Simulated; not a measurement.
Equilibrium volume of LaAg by functional

```cif
data_structure
_symmetry_space_group_name_H-M 'P4/mmm'
_symmetry_Int_Tables_number 123
_cell_length_a 3.8080
_cell_length_b 3.8080
_cell_length_c 3.8183
_cell_angle_alpha 90.000
_cell_angle_beta 90.000
_cell_angle_gamma 90.000
_cell_volume 55.37
loop_
_atom_site_label
_atom_site_type_symbol
_atom_site_symmetry_multiplicity
_atom_site_Wyckoff_symbol
_atom_site_fract_x
_atom_site_fract_y
_atom_site_fract_z
_atom_site_occupancy
La1 La 1 d 0.50000 0.50000 0.50000 1
Ag1 Ag 1 a 0.00000 0.00000 0.00000 1
```

The runs use the primitive cell with vectors (3.808, 0.000, 0.000), (0.000, 3.808, 0.000), (0.000, 0.000, 3.818) Å, to which the k mesh refers.

Structure from Materials Project entry mp-1948 (possibly hypothetical), not relaxed further.

No spin–orbit coupling, which matters for the heavy atoms here.

All-electron LAPW, scalar-relativistic.

Numerical set-up: a Γ-centred 10×10×10 k mesh, Fermi–Dirac smearing of 0.05 eV, basis error target 1 meV/atom, no spin polarisation.

With PBEsol, a Birch–Murnaghan fit over five volumes gives V0 = 26.43 Å³/atom, B0 = 57.2 GPa and B0′ = 4.06. At the listed cell (27.68 Å³/atom) the functionals give these pressures:

```json
{"functional": "PBEsol", "P (GPa)": "-2.41"}
{"functional": "LDA", "P (GPa)": "-4.46"}
{"functional": "r²SCAN", "P (GPa)": "0.22"}
{"functional": "PBE", "P (GPa)": "0.86"}
```

Taking the stiffness at this cell, B = B0 + B0′P = 47.4 GPa, to hold for all functionals, estimate each one's zero-pressure volume for this shape.

Murnaghan's form from the cell, V0 = V (1 − B0′P/B)^(−1/B0′), gives r²SCAN 27.81, PBE 28.21 Å³/atom, against 26.43 for PBEsol; in length, r²SCAN +1.7 %, PBE +2.2 % from PBEsol. Each functional's own stiffness differs, by 20 to 30 % at times, and the shifts of volume are uncertain by as much. LDA lies too far from zero pressure for this estimate.

A second r²SCAN run at V/V(cell) = 0.96 gives 2.68 GPa. Use both r²SCAN points to improve its estimate.

The mean modulus over that step is −ΔP/Δln V = 60 GPa. A Murnaghan curve with the same B0′ through both points has B0 = 54 GPa and V0 = 27.80 Å³/atom, which confirms the first estimate of 27.81.

Run times: 9 timed runs behind this (inputs of 2 atoms) needed 31 to 41 s of wall time each (median 37 s), on one thread (processor not recorded). The program was a development build.
